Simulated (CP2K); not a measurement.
The system is MnPt3.

```
Pt Mn
1.0
     3.90000    0.00000    0.00000
     0.00000    3.90000    0.00000
     0.00000    0.00000    3.90000
Pt Mn
3 1
Direct
  0.50000 0.50000 0.00000
  0.50000 0.00000 0.50000
  0.00000 0.50000 0.50000
  0.00000 0.00000 0.00000
```

| Item | Value |
| --- | --- |
| Program | CP2K 2026.2 |
| Task | single point |
| Functional | PBE |
| Potentials or basis | GTH_POTENTIALS Pt GTH-PBE-q18, Mn GTH-PBE-q15; TZVP-MOLOPT-SR-GTH basis |
| Density cutoff | 6803 eV |
| k mesh | 7 × 7 × 7 |
| Occupations | fermi-dirac, width 0.05 eV |
| Spin | collinear spin, ferromagnetic start |
| Starting moments | [0.0, 0.0, 0.0, 4.0] μB |

On this cell: pressure 5.2 GPa; largest force zero by symmetry; net moment 4.26 μB per cell; site moments Pt +0.04; Mn +4.16 μB.

The same run follows on a disturbed copy (atoms moved at random, drawn with an rms of 0.05 Å):

```
Pt Mn
1.0
     3.90000    0.00000    0.00000
     0.00000    3.90000    0.00000
     0.00000    0.00000    3.90000
Pt Mn
3 1
Cartesian
  1.9698 1.9245 0.0136
  1.9633 -0.0572 1.9650
  -0.0231 1.9554 1.9807
  -0.0026 -0.0211 0.0471
```

Task: What does the disturbed cell give?

Result: The energy moves by +9.3 meV/atom; pressure 5.7 GPa; largest force 0.893 eV/Å; net moment 4.26 μB per cell; site moments Pt +0.04, +0.03; Mn +4.16 μB.

Forces on the atoms (eV/Å):
```
Pt  -0.429 -0.253  0.156
Pt  -0.362  0.778  0.104
Pt   0.655 -0.603 -0.075
Mn   0.123  0.016 -0.232
```

Stress tensor (GPa, compression positive):
```
 5.76 -0.29 -0.12
-0.29  5.63 -0.05
-0.12 -0.05  5.57
```

The forces don't sum to zero, so they hold noise of the program's grid.

Caveats: the basis of atomic orbitals isn't converged, which shifts pressures, moduli and gaps.

Timing: of two timed runs behind this (PBE single point; inputs of 4 atoms), the shorter took 2.2 min of wall time and the longer 4.6 min, on one thread of Arm Neoverse V2. Launch command: `OMP_NUM_THREADS=1 cp2k.psmp -i mnpt3_scf.inp -o mnpt3_scf.out`. The hosts were shared, so the times are rough.
